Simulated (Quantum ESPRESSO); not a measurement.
The system is HfS2.

```
Hf S
1.0
     3.63966    0.00000    0.00000
    -1.81983    3.15204    0.00000
     0.00000    0.00000    6.05556
Hf S
1 2
Direct
  0.00000 0.00000 0.00000
  0.33333 0.66667 0.23605
  0.66667 0.33333 0.76395
```

The cell is a database's computed one.

Base run:

* Program: Quantum ESPRESSO 7.5
* Functional: PBEsol
* Potentials or basis: PseudoDojo 0.4.1 SR PBEsol standard
* Cutoff: 789 eV
* Density cutoff: 3157 eV
* k mesh: 15 × 15 × 8
* Occupations: fixed
* Spin: no spin polarisation

Its results: band gap on the k mesh, mean-field level 1.13 eV, indirect (least direct gap 1.87 eV).

Problem. The run is repeated on the same cell with these changes: k mesh from 15 × 15 × 8 to 3 × 3 × 4; k mesh of the self-consistent run from 15 × 15 × 8 to 12 × 12 × 6. What comes out?

Solution. Band gap on the k mesh, mean-field level 1.35 eV, indirect (least direct gap 1.93 eV).

Caveats: some runs use coarse meshes; spin-orbit coupling is left out, which moves the levels of the heavy elements; an odd mesh through Γ misses points on the zone boundary, where band edges often lie.

Timing: of two timed runs behind this (PBEsol single point; inputs of 3 atoms), the shorter took 70 s of wall time and the longer 3.5 min, on one thread of Intel Xeon 6975P-C (Granite Rapids). The hosts were shared with other jobs.
